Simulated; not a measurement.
## One structure type, several compounds

All numbers below come from an electronic-structure code, DFT, LDA, all-electron LAPW, scalar-relativistic.

All compounds have space group Fm-3m with 2 atoms in the primitive cell. V0, B0 and B0′ come from third-order Birch–Murnaghan fits to pressures at five volumes, with shape and internal coordinates held; prototypes and MP cells needn't be known phases. No run is spin-polarised.

Where a row has no spin, whether a magnetic state lies lower isn't shown here.

Spin–orbit coupling is left out, though it moves levels of the heavy atoms by tenths of an eV or more.

YS: Y 4b (0.500 0.000 0.000), S 4a (0.000 0.000 0.000); COD 1539528, reported; 8×8×8 mesh, smearing 0.01 eV; no spin
SrO: Sr 4a (0.000 0.000 0.000), O 4b (0.500 0.000 0.000); COD 1100027, reported, may be off; 8×8×8 mesh, smearing 0.02 eV; no spin
HfC: Hf 4b (0.500 0.000 0.000), C 4a (0.000 0.000 0.000); COD 1539502, reported; 12×12×12 mesh, smearing 0.05 eV; no spin
PbS: Pb 4a (0.000 0.000 0.000), S 4b (0.500 0.000 0.000); COD 9000001, reported; 7×7×7 mesh, smearing 0.01 eV; no spin
YSe: Y 4a (0.000 0.000 0.000), Se 4b (0.500 0.000 0.000); COD 1527462, reported; 7×7×7 mesh, smearing 0.03 eV; no spin
HgTe: Hg 4a (0.000 0.000 0.000), Te 4b (0.500 0.000 0.000); COD 1538296, reported; 10×10×10 mesh, smearing 0.08 eV; no spin

| compound | V0 (Å³/atom) | B0 (GPa) | B0′ |
| --- | --- | --- | --- |
| YS | 19.90 | 110 | 4.4 |
| SrO | ? | 104 | 4.5 |
| HfC | 11.96 | 262 | 4.0 |
| PbS | 24.94 | 65 | 4.3 |
| YSe | 22.46 | ? | 4.5 |
| HgTe | ? | 66 | 5.3 |

Question: Fill in "B0 (GPa)" for the row "YSe".

Answer: 93.

Question: Fill in "V0 (Å³/atom)" for the row "HgTe".

Answer: 26.23.

Question: Fill in "V0 (Å³/atom)" for the row "SrO".

Answer: 16.24.

Timing: 55 timed runs behind this (inputs of 2 atoms) needed 4.5 to 46 s of wall time each (median 8.7 s), on one thread of various Arm Neoverse and Intel Xeon processors. Launch command: `dft run input.yaml --threads 1 --pin off --max-ram 3072MiB --backend cpu --events-out ev --progress --plain --runs-dir out`. The hosts were shared, and the program was a development build.
